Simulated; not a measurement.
Crystal: YC2.

```
Y C
1.0
    -1.83855    1.83855    3.09410
     1.83855   -1.83855    3.09410
     1.83855    1.83855   -3.09410
Y C
1 2
Direct
  0.00000 0.00000 0.00000
  0.60490 0.60490 0.00000
  0.39510 0.39510 0.00000
```

Program: an electronic-structure code. Alike in all runs: task single point; potentials or basis built-in PAW; no spin polarisation; cell as given; k mesh 10 × 10 × 10; cutoff (eV) 500; smearing fermi-dirac 0.05 eV.

Order these runs on this cell by their pressure, lowest first.
A. level r2SCAN+U; U Y d U = 8 eV; hubbard projectors ortho-atomic (the default); double counting fll (the default)
B. level r2SCAN+U; U Y d U = 4 eV; hubbard projectors ortho-atomic (the default); double counting fll (the default)
C. level r2SCAN
D. level r2SCAN+U; U Y d U = 2 eV; hubbard projectors ortho-atomic (the default); double counting fll (the default)
E. level r2SCAN+U; U Y d U = 6 eV; hubbard projectors ortho-atomic (the default); double counting fll (the default)

C (-0.6 GPa), D (1.6 GPa), B (3.9 GPa), E (6.4 GPa), A (9.1 GPa).

Caveats: the PAW data sets come from PBE, with cores solved anew for the run's functional, which leaves a small shift of forces and pressure; U without spin polarisation on a metal has little footing (some runs); the U is typed as a test and isn't derived for this compound (some runs).

Runs at the PBE level aren't shown here.

Wall times with 3 atoms in the input: r2SCAN single point, 4.1 s; r2SCAN+U single point (4 runs), 5.6 to 6.5 s each. They ran on 2 threads of Arm Neoverse V1. Launch command: `dft run input.yaml --threads 2 --pin off --max-ram 5632MiB --backend cpu --events-out ev --progress --plain --runs-dir out`. The times give a sense of scale, and aren't a controlled comparison. The hosts were shared, so the times are rough. The program was a development build.
